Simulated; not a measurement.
A series in volume scale on NbIr

Periodic Kohn-Sham DFT of a crystal at fixed atoms, scaled to volume_scale times the given cell; pressure positive in compression, energy less spherical unpolarised free atoms, largest_vzz the field gradient of largest size among the nuclei. The results are calculated, by an electronic-structure code.

The cell before it is scaled or strained (space group P4/mmm, No. 123):
```
CELL_PARAMETERS angstrom
2.84800 0.00000 0.00000
0.00000 2.84800 0.00000
0.00000 0.00000 3.86300
ATOMIC_POSITIONS crystal
Nb 0.50000 0.50000 0.50000
Ir 0.00000 0.00000 0.00000
```

Settings of every row: method all-electron LAPW; functional PBE; relativity scalar; k mesh 14x14x11; filling fermi-dirac; smearing width 0.08 eV; basis error target 0.25 meV/atom; nucleus gaussian.

Atom start moment: 0 on all atoms.

Limits: no spin-orbit coupling on heavy atoms.

```csv
row,volume scale,V (Å³/atom),energy less free atoms (eV/atom),pressure (GPa)
1,0.9405,14.734,-10.1456,26.938
2,0.97,15.197,?,?
3,1,15.667,-10.2406,6.77
4,1.03,16.137,-10.2484,-1.218
5,1.06,16.607,-10.2346,-8.021
```

Question: what energy less free atoms and pressure should row 2 give?

Worked fit of energy less free atoms. Take u = (V_r/V)^(2/3) − 1 with V_r = 15.902 Å³ an atom, which is twice the finite (Eulerian) strain; such expansions in the strain, on which the Birch-Murnaghan equation of state is built, carry the rest volume and the bulk modulus. The shown rows have u = 0.05217, 0.00997, -0.00973, -0.02851. Least squares give energy less free atoms = −10.24745 + 0.3974 × u + 29.801 × u² eV/atom; a straight line predicts inner rows, each left out in turn, worse (root mean square 0.03 against 0.0002 eV/atom). The rows lie off it by 0.0000, -0.0001, 0.0001, 0.0000. Its lowest point lies at u = -0.0067, or V = 16.06 Å³ an atom, and the curvature there gives the bulk modulus at fixed shape and fractions, B = (4/9)(1 + u)² E″(u)/V = 261 GPa. Letting shape and atoms relax would as a rule lower it, by much in layered, chain or molecular crystals. The withheld row has u = 0.03069, so the fit gives −10.24745 + 0.3974 × (0.03069) + 29.801 × (0.03069)² = -10.2072 eV/atom.

The calculation gave -10.2073 eV/atom. The fit lies 0.0001 eV/atom (0.097 % of the column's range) above it, one unit of the last digit.

Worked fit of pressure. Take u = (V_r/V)^(2/3) − 1 with V_r = 15.902 Å³ an atom, which is twice the finite (Eulerian) strain; such expansions in the strain, on which the Birch-Murnaghan equation of state is built, carry the rest volume and the bulk modulus. The shown rows have u = 0.05217, 0.00997, -0.00973, -0.02851. Least squares give pressure = 2.6139 + 405.891 × u + 1156.58 × u² GPa; a straight line predicts inner rows, each left out in turn, worse (root mean square 1.1 against 0.016 GPa). The rows lie off it by 0.001, -0.006, 0.008, -0.003 (root mean square 0.0052 GPa). The pressure vanishes at u = -0.0066, or V = 16.06 Å³ an atom, and there the bulk modulus at fixed shape and fractions is B = −V dP/dV = (2/3)(1 + u) dP/du = 259 GPa. Letting shape and atoms relax would as a rule lower it, by much in layered, chain or molecular crystals. The withheld row has u = 0.03069, so the fit gives 2.6139 + 405.891 × (0.03069) + 1156.58 × (0.03069)² = 16.160 GPa.

The calculation gave 16.142 GPa. The fit lies 0.018 GPa (0.051 % of the column's range) above it; its largest miss of a shown row is 0.008 GPa.

Run times: 5 timed runs behind this (inputs of 2 atoms) needed 77 s to 2.4 min of wall time each (median 79 s), on one thread of Intel Xeon Platinum 8488C (Sapphire Rapids). Launch command: `dft run input.yaml --threads 1 --pin off --max-ram 2048MiB --backend cpu --events-out ev --progress --plain --runs-dir out`. The hosts were shared with other jobs. The program was a development build.
